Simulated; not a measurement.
Band structure of LiIn

```
CELL_PARAMETERS angstrom
0.00000 3.40750 3.40750
3.40750 0.00000 3.40750
3.40750 3.40750 0.00000
ATOMIC_POSITIONS crystal
Li 0.50000 0.50000 0.50000
Li 0.75000 0.75000 0.75000
In 0.00000 0.00000 0.00000
In 0.25000 0.25000 0.25000
```

Atoms are numbered in the order listed.

The cell is the one relaxed in the Materials Project (mp-22460), not relaxed further here; entries there can be hypothetical.

Spin–orbit coupling is left out, though it moves levels of the heavy atoms by tenths of an eV or more.

These are results of DFT, r2SCAN, all-electron LAPW, scalar-relativistic, not measurements.

Settings: a Γ-centred 9×9×9 k mesh, Fermi–Dirac smearing of 0.05 eV, basis error target 1 meV/atom, no spin polarisation.

Points in fractions of the reciprocal vectors of this cell: Γ (0, 0, 0), X (0.5, 0, 0.5), U (0.625, 0.25, 0.625), K (0.375, 0.375, 0.75), L (0.5, 0.5, 0.5), W (0.5, 0.25, 0.75). The path joins them by straight lines in the order Γ–X–U–K–Γ–L–W–X; legs that retrace an earlier one aren't tabulated. Energies are in eV from the Fermi level.

**Question.** List the levels at Γ between -20 and 0.5 eV.

**Answer.** -15.98 (×3), -15.93 (×2), -15.56 (×3), -15.49 (×2), -9.88.

**Question.** List the levels at L between -20 and 0.5 eV.

**Answer.** -16.02 (×2), -15.95, -15.86 (×2), -15.59, -15.58 (×2), -15.47 (×2), -8.21, -6.02, -1.04 (×2), 0.07.

**Question.** List the levels at W between -20 and 0.5 eV.

**Answer.** -16.06 (×2), -15.83 (×2), -15.73 (×2), -15.66 (×2), -15.41 (×2), -6.68 (×2), -3.66 (×2).

**Question.** What is the band gap?

**Answer.** none: bands cross the Fermi level, a metal.

Timing: the run behind this (4 atoms in its input) took 49 s of wall time on one thread (processor not recorded). The program was a development build.
